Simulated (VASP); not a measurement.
Input of a VASP 6.6.1 run:

INCAR

```
SYSTEM = TiSi
ALGO     = Fast           ! electronic algorithm
EDIFF    = 1E-6           ! SCF threshold, eV
ENCUT    = 520            ! plane-wave cutoff, eV
GGA      = PS             ! functional
ISIF     = 2              ! what is computed and relaxed
ISMEAR   = 0              ! smearing method
LASPH    = .True.         ! aspherical terms in the spheres
LCHARG   = .False.        ! write CHGCAR
LREAL    = .False.        ! projectors in reciprocal space
LWAVE    = .False.        ! write WAVECAR
NBANDS   = 15             ! bands
NELM     = 100            ! most SCF steps
PREC     = Accurate       ! precision mode
SIGMA    = 0.1            ! smearing width, eV
```

The input KPOINTS:

```
k-points
0
Gamma
  6 6 6
  0 0 0
```

Contents of POSCAR:

```
TiSi
1.0
    3.7989490000      0.0000000000      0.0000000000
    0.0000000000      1.8066970000      2.1394810000
    0.0000000000     -1.8066970000      2.1394810000
Ti Si
1 1
Direct
    0.0000000000      0.0448360000      0.0448360000
    0.5000000000      0.5566640000      0.5566640000
```

Potentials or basis: VASP PAW PBE potentials, release 64 (Ti_sv, Si).

Run with:

```sh
$ cat potpaw_PBE.64/Ti_sv/POTCAR potpaw_PBE.64/Si/POTCAR > POTCAR
$ mpirun -np 1 vasp_std > vasp.out
```

Problem. Estimate the band gap on the k mesh.

Solution. None (metal or under the smearing width).

Problem. Estimate the pressure.

Solution. -4.3 GPa.

Problem. What does it give for the largest force?

Solution. 0.043 eV/Å.

Forces in eV/Å, atoms in the order of the input:
```
Ti   0.000  0.000  0.043
Si   0.000  0.000 -0.043
```

Caveat: the k mesh is coarse (spacing up to 0.38 Å⁻¹), so the values aren't converged; the PAW data sets were made with another functional, which shifts forces and pressure a little.

Time and hardware: the PBEsol single point behind this (2 atoms in its input) needed 16 s (wall time) on one MPI rank of Intel Xeon 6975P-C (Granite Rapids). The host was shared with other jobs.
